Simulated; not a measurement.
**HgS: relaxation and properties**

An exercise on one series of results from a longer session: the logs are not shown, and one member is left open.

Computed with an electronic-structure code (DFT PBE+D3(BJ), scalar-relativistic, plane waves, PAW, unless a step's input says otherwise).

### The starting structure

The structure is cubic, space group Fm-3m (No. 225). The conventional cell has a = 5.582 Å, b = 5.582 Å, c = 5.582 Å, α = 90.00°, β = 90.00°, γ = 90.00°. Hg (site symmetry m-3m) has 6 S at 2.79 Å as nearest neighbours. Around S (site symmetry m-3m) lie 6 Hg at 2.79 Å.

Structure file:

```
Hg S
1.0
     0.00000    2.79076    2.79076
     2.79076    0.00000    2.79076
     2.79076    2.79076    0.00000
Hg S
1 1
Direct
  0.00000 0.00000 0.00000
  0.50000 0.50000 0.50000
```

Source of the structure: the Materials Project (structure only).

Set-up of the first run:

(A quick probe on a coarse mesh, which set the mesh and smearing, is not shown.)

File input.yaml:

```yaml
crystal:
  lattice:
    - [0.0, 2.790765, 2.790765]
    - [2.790765, 0.0, 2.790765]
    - [2.790765, 2.790765, 0.0]
  atoms:
    - { symbol: Hg, position: [0.0, 0.0, 0.0] }
    - { symbol: S, position: [0.5, 0.5, 0.5] }
basis:
  ecutwfc: 420
kpoints:
  mp_grid: { grid: [14, 14, 14] }
hamiltonian:
  xc: pbe
  dispersion: d3bj
scf:
  occupations: { method: gaussian, width: 0.1 }
output:
  forces: true
  stress: true
  eigenvalues: true
  write_density: true
  write_potential: true
  elf: true
  volumetric_format: npy
relax:
  adjacent_minimum: "off"
  f_tol: 0.005
  max_steps: 80
  cell: { stress_tol: 0.05 }
```

On the command line:

```console
$ dft run input.yaml --threads 1 --pin off --max-ram 2560MiB --backend cpu --events-out ev --progress --plain --runs-dir out
```

Among the steps run: Relaxing cell and atoms; Electronic structure at the relaxed geometry; Back to the database's cell; The cell scaled to 0.97 of its volume; Point at V/V0 = 1.03; The cell scaled to 0.94 of its volume; Point at V/V0 = 1.06; Volume × 0.91; The cell scaled to 1.10 of its volume; Volume × 0.88.

One table of the session follows, with a row left open; its other results are not shown here.

It belongs to the step «Energy against volume». 

```
volume (Å³/atom)  energy above the lowest point (meV/atom)  pressure (GPa)
          18.195                                      90.8           13.36
          18.815                                      47.7            9.06
          19.436                                      19.8            5.48
          20.056                                         ?               ?
          20.676                                       0.0            0.00
          21.296                                       4.2           -2.08
          21.917                                      15.7           -3.81
          22.744                                      40.5           -5.67
```

**Question.** Estimate the row for volume (Å³/atom) = 20.056.

Worked estimate for «energy above the lowest point (meV/atom)». A straight line through the neighbours (19.436, 19.8) and (20.676, 0.0) gives 19.8 + (0.0 − 19.8) × (20.056 − 19.436) / (20.676 − 19.436) = 9.9; a parabola fitted to 4 rows on both sides gives 4.6.

As computed: energy above the lowest point (meV/atom): 4.6; pressure (GPa): 2.49. In «energy above the lowest point (meV/atom)» the line misses by +5.3 and the parabola by 0.0.

Wall time of the runs with 2 atoms in the input, where recorded: PBE+D3(BJ) single point (10 runs), 0.96 to 23 s each; PBE+D3(BJ) cell relaxation, 23 s. They ran on one thread of Arm Neoverse V1. The times give a sense of scale, and aren't a controlled comparison. The hosts were shared, and the program was a development build.
